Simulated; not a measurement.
## Equation of state of GdP

```cif
data_structure
_symmetry_space_group_name_H-M 'Fm-3m'
_symmetry_Int_Tables_number 225
_cell_length_a 5.7399
_cell_length_b 5.7399
_cell_length_c 5.7399
_cell_angle_alpha 90.000
_cell_angle_beta 90.000
_cell_angle_gamma 90.000
_cell_volume 189.11
loop_
_atom_site_label
_atom_site_type_symbol
_atom_site_symmetry_multiplicity
_atom_site_Wyckoff_symbol
_atom_site_fract_x
_atom_site_fract_y
_atom_site_fract_z
_atom_site_occupancy
Gd1 Gd 4 a 0.00000 0.00000 0.00000 1
P1 P 4 b 0.50000 0.00000 0.00000 1
```

The runs use the primitive cell with vectors (0.000, 2.870, 2.870), (2.870, 0.000, 2.870), (2.870, 2.870, 0.000) Å, to which the k mesh refers.

The structure is cubic, space group Fm-3m (No. 225). Conventional cell: a = 5.740 Å, b = 5.740 Å, c = 5.740 Å, α = 90.00°, β = 90.00°, γ = 90.00°. Around Gd (site symmetry m-3m) lie 6 P at 2.87 Å. Around P (site symmetry m-3m) lie 6 Gd at 2.87 Å.

Structure from Materials Project entry mp-510401 (possibly hypothetical), not relaxed further.

Semilocal functionals without a Hubbard term describe localised f shells poorly; where the shell is localised, the real material differs.

Other magnetic orders may lie lower; this is the state that the run reached.

No spin–orbit coupling, which matters for the heavy atoms here.

All numbers are computed: DFT, r2SCAN, all-electron LAPW, scalar-relativistic; DFT, r2SCAN, PAW with the program's default frozen-core files, scalar-relativistic.

For LAPW: a Γ-centred 12×12×12 k mesh, Fermi–Dirac smearing of 0.05 eV, basis error target 0.5 meV/atom, spin-polarised from start moments Gd1 7 μB. PAW takes a cutoff of 500 eV at this cell (files made with PBE, cores remade for this functional). The runs share mesh, smearing and spin set-up. Plane-wave (PAW) pressures include the program's estimate of the Pulay term.

The cell above is scaled evenly, with fractional coordinates and shape held.

```json
{"V/V(cell)": "0.9405", "V (Å³/atom)": "22.232", "P, LAPW (GPa)": "5.98", "P, PAW (GPa)": "6.00", "moment, LAPW (μB)": "6.99", "free energy over the lowest listed, PAW (meV/atom)": "25.6"}
{"V/V(cell)": "0.9800", "V (Å³/atom)": "23.166", "P, LAPW (GPa)": "1.90", "P, PAW (GPa)": "1.91", "moment, LAPW (μB)": "6.99", "free energy over the lowest listed, PAW (meV/atom)": "2.9"}
{"V/V(cell)": "1.0000", "V (Å³/atom)": "23.638", "P, LAPW (GPa)": "0.11", "P, PAW (GPa)": "0.11", "moment, LAPW (μB)": "7.00", "free energy over the lowest listed, PAW (meV/atom)": "0.0"}
{"V/V(cell)": "1.0200", "V (Å³/atom)": "24.111", "P, LAPW (GPa)": "-1.53", "P, PAW (GPa)": "-1.52", "moment, LAPW (μB)": "7.00", "free energy over the lowest listed, PAW (meV/atom)": "2.1"}
{"V/V(cell)": "1.0600", "V (Å³/atom)": "25.057", "P, LAPW (GPa)": "-4.37", "P, PAW (GPa)": "-4.37", "moment, LAPW (μB)": "7.00", "free energy over the lowest listed, PAW (meV/atom)": "19.7"}
```

Task: What do Birch–Murnaghan fits to the pressures give?

Result: LAPW: V0 = 23.67 Å³/atom, B0 = 85 GPa, B0′ = 3.7; PAW: V0 = 23.67 Å³/atom, B0 = 85 GPa, B0′ = 3.7.

PAW's V0 lies 0.01 % from the all-electron value and its B0 0.0 %. Symmetry fixes shape and coordinates here, so this is the relaxed modulus.

Run times: 10 timed runs behind this (inputs of 2 atoms) took 16 to 79 s of wall time each (median 42 s), on one thread (processor not recorded). The program was a development build.
